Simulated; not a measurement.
Crystal: HfCo.

```
Hf Co
1.0
     3.16400    0.00000    0.00000
     0.00000    3.16400    0.00000
     0.00000    0.00000    3.16400
Hf Co
1 1
Direct
  0.50000 0.50000 0.50000
  0.00000 0.00000 0.00000
```

Base run:

- Program: an electronic-structure code
- Functional: PBE
- Potentials or basis: built-in PAW
- Cutoff: 420 eV (not typed: the program's choice for these potentials)
- k mesh: 8 × 8 × 8
- Occupations: fermi-dirac, width 0.05 eV
- Spin: no spin polarisation

Its results: band gap on the k mesh none (metal or under the smearing width); pressure -1.8 GPa.

Q: The run is repeated on the same cell with these changes: spin from no spin polarisation to collinear spin, ferromagnetic start. What comes out?

A: Band gap on the k mesh none (metal or under the smearing width); pressure 0.9 GPa; net moment 0.93 μB per cell; site moments Hf -0.06; Co +1.08 μB.

Time and hardware: of two timed runs behind this (PBE single point; inputs of 2 atoms), the shorter took 0.46 s of wall time and the longer 1.4 s, on 2 threads of AMD EPYC 9R45 (Zen 5). The hosts were shared, and the program was a development build.
